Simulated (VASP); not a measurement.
Al2O3:

```
Al O
1.0
     2.39880    1.38495    4.46271
    -2.39880    1.38495    4.46271
     0.00000   -2.76990    4.46271
Al O
4 6
Direct
  0.69320 0.69320 0.69320
  0.30680 0.30680 0.30680
  0.50000 0.50000 0.50000
  0.00000 0.00000 0.00000
  0.10797 0.39604 0.72036
  0.27964 0.89203 0.60396
  0.60396 0.27964 0.89203
  0.39604 0.72036 0.10797
  0.72036 0.10797 0.39604
  0.89203 0.60396 0.27964
```

Measurements of this composition are mostly on another form, of space group No. 167.

| Item | Value |
| --- | --- |
| Program | VASP 6.6.1 |
| Task | relaxation of cell and atoms |
| Functional | PBE |
| Potentials or basis | VASP PAW PBE potentials, release 64 (Al_GW, O_GW) |
| Cutoff | 680 eV |
| k mesh | 7 × 7 × 7 |
| Occupations | fermi-dirac, width 0.05 eV |
| Spin | no spin polarisation |

At the start: pressure 7.1 GPa; volume 8.90 Å³/atom.

Task: How do energy, volume and symmetry change on relaxing?

Result: Over 12 steps the energy falls by 6.0 meV/atom and the volume is 9.17 Å³/atom (+3.1 %); space group R-3 (No. 148, to 0.05 Å).

Step by step:
| step | energy change (eV) | largest force (eV/Å) | pressure (GPa) | volume (Å³) |
| --- | --- | --- | --- | --- |
| 1 | 0.0000 | 0.2203 | 7.08 | 88.96 |
| 2 | -0.0010 | 0.3889 | -6.02 | 94.12 |
| 3 | -0.0581 | 0.1027 | 0.16 | 91.50 |
| 4 | -0.0580 | 0.0964 | 0.27 | 91.44 |
| 5 | -0.0598 | 0.0234 | 0.11 | 91.63 |
| 6 | -0.0598 | 0.0264 | 0.13 | 91.66 |
| 7 | -0.0600 | 0.0205 | -0.10 | 91.77 |
| 8 | -0.0600 | 0.0205 | -0.07 | 91.76 |
| 9 | -0.0600 | 0.0114 | 0.01 | 91.72 |
| 10 | -0.0600 | 0.0079 | 0.07 | 91.71 |
| 11 | -0.0600 | 0.0088 | 0.06 | 91.72 |
| 12 | -0.0600 | 0.0041 | -0.01 | 91.74 |

Final structure:
```xyz
10
Lattice="2.4219 1.3983 4.5151 -2.4219 1.3983 4.5151 0.0000 -2.7966 4.5151" Properties=species:S:1:pos:R:3 pbc="T T T"
Al    0.0000    0.0000    9.3903
Al    0.0000    0.0000    4.1551
Al    0.0000    0.0000    6.7727
Al    0.0000    0.0000    0.0000
O    -0.6984   -1.3099    5.5283
O    -1.4836   -0.0501    8.0172
O     0.7852   -1.2598    8.0172
O    -0.7852    1.2598    5.5283
O     1.4836    0.0501    5.5283
O     0.6984    1.3099    8.0172
```

The PBE cell relaxation behind this (10 atoms in its input) took 15 min of wall time on one MPI rank of Intel Xeon 6975P-C (Granite Rapids). Command: `mpirun -np 1 vasp_std > vasp.out`. The host was shared with other jobs, which can slow a run.
